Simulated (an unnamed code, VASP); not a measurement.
CuCl in VASP and in the unnamed code

File INCAR:

```
SYSTEM = CuCl
PREC = Accurate ; ENCUT = 520
EDIFF = 1E-6 ; ISMEAR = 0
SIGMA = 0.01 ; LREAL = .False.
LASPH = .True. ; NELM = 100
ALGO = Normal ; ISIF = 2
LWAVE = .False. ; LCHARG = .False.
GGA = PE ; NBANDS = 26
```

The input KPOINTS:

```
regular mesh
0
Gamma
  6 6 4
  0 0 0
```

The input POSCAR:

```
CuCl
1.0
    3.7636808745      0.0000000000      0.0000000000
   -1.8818404373      3.2594432490      0.0000000000
    0.0000000000      0.0000000000      6.2671612051
Cu Cl
2 2
Direct
    0.3333333333      0.6666666667      0.0090408164
    0.6666666667      0.3333333333      0.5090408164
    0.3333333333      0.6666666667      0.3759591836
    0.6666666667      0.3333333333      0.8759591836
```

Input for the unnamed code:

```yaml
crystal:
  lattice:
    - [3.7636808745, 0.0, 0.0]
    - [-1.8818404373, 3.259443249, 0.0]
    - [0.0, 0.0, 6.2671612051]
  atoms:
    - { symbol: Cu, position: [0.3333333333, 0.6666666667, 0.0090408164] }
    - { symbol: Cu, position: [0.6666666667, 0.3333333333, 0.5090408164] }
    - { symbol: Cl, position: [0.3333333333, 0.6666666667, 0.3759591836] }
    - { symbol: Cl, position: [0.6666666667, 0.3333333333, 0.8759591836] }
kpoints:
  mp_grid: { grid: [6, 6, 4] }
hamiltonian:
  xc: pbe
scf:
  occupations: { method: fixed }
  n_extra_bands: 5
output:
  forces: true
  stress: true
  eigenvalues: true
```

Alike in both runs: task single point; functional PBE; k mesh 6 × 6 × 4; no spin polarisation.

|  | VASP | unnamed code |
| --- | --- | --- |
| version | VASP 6.6.1 | unnamed code |
| potentials or method | VASP PAW PBE potentials, release 64 (Cu, Cl) | plane waves, PAW |
| plane-wave cutoff (eV) | 520 | 420 |
| occupations | gaussian, width 0.01 eV | fixed |
| valence electrons in the cell | 36 | 52 |

The unnamed code gave:

* gap on the k mesh at the Fermi level (eV): 0.63
* pressure (GPa): 2.0

**Question.** Estimate VASP's values.

**Answer.** gap on the k mesh at the Fermi level (eV): 0.64; pressure (GPa): 2.1.

The two sets of potentials don't hold the same shells in valence.

How long it took:

- unnamed code: 1.2 s of wall time on 4 threads (processor not recorded), started by `dft run input.yaml --threads 4 --pin off --max-ram 3686MiB --backend cpu --events-out ev --progress --plain --runs-dir out`.

Each time is that of a single run on a host shared with other jobs, which can slow it. A time includes anything else that the run computed. The unnamed code was a development build. These times show the scale of the cost.
